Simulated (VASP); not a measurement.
# CaS: GW band gap, scheme by scheme

CaS, Fm-3m (no. 225), 2 atoms in the cell. PBE, GW; PAW potentials Ca_sv_GW, S_GW (PBE set).

| GW scheme | Iterations | Frequency points | Quasiparticle gap on the mesh (eV) | Gap of the starting point on the mesh (eV) | Quasiparticle gap at the zone centre (eV) | Starting gap at the zone centre (eV) | Correction of the gap between the band edges on the mesh (eV) | Time (s) |
|---|---|---|---|---|---|---|---|---|
| G0W0 low-scaling | 1 | 12 | 4.11 | 2.35 | 5.47 | 4.15 | 1.77 | 320 |
| G0W0 | 1 | 96 | 4.16 | 2.35 | 5.52 | 4.15 | 1.82 | 39 |
| evGW | 4 | 96 | 5.07 | 2.35 | 6.36 | 4.15 | 2.72 | 141 |
| QSGW | 5 | 96 | 4.94 | 2.35 | 6.42 | 4.15 | 2.59 | 340 |

Limits: the gaps are those between levels on the mesh, so a band edge that lies off it isn't seen; rows 3, 4: the gap still moves in the last iteration.

## Input of the first row

INCAR.step1:
```
SYSTEM = CaS
PREC = Accurate ; ENCUT = 350
ISMEAR = 0 ; SIGMA = 0.05
LASPH = .TRUE. ; LREAL = .FALSE.
GGA = PE ; ALGO = Normal
EDIFF = 1E-8 ; NELM = 150
LWAVE = .TRUE. ; LCHARG = .FALSE.
KPAR = 4
```

INCAR.step2, as INCAR.step1 but for:
```
- ALGO = Normal
- NELM = 150
+ ALGO = Exact
+ NELM = 1
+ ISTART = 1
+ NBANDS = 220
+ LOPTICS = .TRUE.
```

INCAR.step3:
```
SYSTEM = CaS
PREC = Accurate ; ENCUT = 350
ISMEAR = 0 ; SIGMA = 0.05
LASPH = .TRUE. ; LREAL = .FALSE.
GGA = PE ; ALGO = G0W0R
NBANDS = 220 ; NBANDSGW = 12
ENCUTGW = 160 ; NOMEGA = 12
PRECFOCK = Fast ; ISTART = 1
LWAVE = .FALSE. ; LCHARG = .FALSE.
MAXMEM = 1800 ; LFOCKSTD = .TRUE.
```

KPOINTS:
```
k-points
0
Gamma
  4 4 4
```

POSCAR:
```
CaS
1.0
    0.0000000000      2.8430000000      2.8430000000
    2.8430000000      0.0000000000      2.8430000000
    2.8430000000      2.8430000000      0.0000000000
Ca S
1 1
Direct
    0.0000000000      0.0000000000      0.0000000000
    0.5000000000      0.5000000000      0.5000000000
```

Commands (each step's output is kept before the next begins):
```
cat potpaw_PBE.64/Ca_sv_GW/POTCAR potpaw_PBE.64/S_GW/POTCAR > POTCAR
cp INCAR.step1 INCAR
mpirun -np 4 vasp_std > vasp.out
cp INCAR.step2 INCAR
mpirun -np 4 vasp_std > vasp.out
cp INCAR.step3 INCAR
mpirun -np 4 vasp_std > vasp.out
```

Changes of the last row against the first:
```
(step 3)
- ALGO = G0W0R
- NBANDSGW = 12
- NOMEGA = 12
- MAXMEM = 1800
- LFOCKSTD = True
+ ALGO = QPGW
+ NBANDSGW = 18
+ NOMEGA = 96
+ NELMGW = 5
+ OMEGAMAX = 20
+ LOPTICS = True
+ LPEAD = True
+ KPAR = 4
```

VASP 6.6.1 took 320 s on 4 cores (Intel Xeon Platinum 8488C (Sapphire Rapids)), a shared host.
